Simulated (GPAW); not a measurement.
Write an ASE script for GPAW 26.7.0 that does the following.

```
Task                : single point
Functional          : GLLB-SC
Potentials or basis : the program's PAW data sets (release 1.2.1) made for this functional
Cutoff              : 450 eV
Basis               : pw
k mesh              : 6 × 7 × 4
Occupations         : fermi-dirac, width 0.05 eV
Spin                : no spin polarisation
Maxiter             : 80
```

The structure of GaP lies in POSCAR:

```
GaP
1.0
    3.8592500000      0.0230350000      0.0648280000
   -1.9096760000      3.3367630000     -0.0289780000
    0.1068660000      0.0065400000      6.2661700000
Ga P
2 2
Direct
    0.3333333333      0.6666666667      0.0000544900
    0.6666666667      0.3333333333      0.5000544900
    0.3333333333      0.6666666667      0.3739455100
    0.6666666667      0.3333333333      0.8739455100
```

The cell comes from a database or a generator and needn't be the stable form of this composition.

The cell isn't the ideal one: cell strained at random at fixed volume.

These files were run (other wordings do the same):

run.py

```python
from ase.dft.bandgap import bandgap
from ase.io import read, write
from gpaw import GPAW, PW

atoms = read('POSCAR')

calc = GPAW(mode=PW(450),
            xc='GLLBSC',
            kpts={'size': (6, 7, 4), 'gamma': True},
            occupations={'name': 'fermi-dirac', 'width': 0.05},
            nbands=18,
            convergence={'density': 1e-05, 'energy': 1e-05},
            maxiter=80,
            txt='gpaw.txt')
atoms.calc = calc
energy = atoms.get_potential_energy()
calc.write('gs.gpw')
write('result.traj', atoms)
print('Fermi level:', round(calc.get_fermi_level(), 4), 'eV')
print(f'Gap: {bandgap(calc)[0]:.4f} eV, direct: {bandgap(calc, direct=True)[0]:.4f} eV')
```

Potentials or basis: the program's PAW data sets (release 1.2.1) made for this functional, pw.

The run is started by

```console
$ OMP_NUM_THREADS=1 python run.py
```

Results of the run:

```
Band gap on the k mesh, Kohn-Sham part alone : 1.44 eV, direct
```

Caveat: a model potential gives levels but no total energy; an odd mesh through Γ misses points on the zone boundary, where band edges often lie.

Run time: 47 s on 1 thread of Arm Neoverse V1, on a shared host, peak memory 0.22 GiB.
